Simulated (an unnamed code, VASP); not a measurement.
## MgSe in VASP and in the unnamed code

```
Mg Se
1.0
     0.00000    2.87779    2.87779
     2.87779    0.00000    2.87779
     2.87779    2.87779    0.00000
Mg Se
1 1
Direct
  0.00000 0.00000 0.00000
  0.25000 0.25000 0.25000
```

Change from the starting cell: hydrostatic strain -3.2%.

Alike in both runs: task single point; functional PBE; k mesh 8 × 8 × 8; occupations fermi-dirac, width 0.02 eV; no spin polarisation.

|  | VASP | unnamed code |
| --- | --- | --- |
| version | VASP 6.6.1 | unnamed code |
| potentials or method | VASP PAW PBE potentials, release 64 (Mg, Se) | plane waves, PAW |
| plane-wave cutoff (eV) | 520 | 420 |
| valence electrons in the cell | 8 | 26 |

|  | VASP | unnamed code | unnamed code less VASP |
| --- | --- | --- | --- |
| gap on the k mesh at the Fermi level (eV) | 3.08 | 3.09 | +0.005 |
| pressure (GPa) | 7.1 | 7.1 | +0.01 |

The two sets of potentials don't hold the same shells in valence.

A k mesh can miss the band edges.

Time and hardware:

|  | VASP | unnamed code |
| --- | --- | --- |
| wall time | not given | 1.5 s |
| run on | 1 core | 4 threads |
| processor | Intel Xeon Platinum 8488C (Sapphire Rapids) | Arm Neoverse N1 |
| launch command | `mpirun -np 1 vasp_std > vasp.out` | `dft run input.yaml --threads 4 --pin off --max-ram 3686MiB --backend cpu --events-out ev --progress --plain --runs-dir out` |

Each time is that of a single run on a shared host, so it is rough. A time includes anything else that the run computed. The unnamed code was a development build. These times show the scale of the cost.
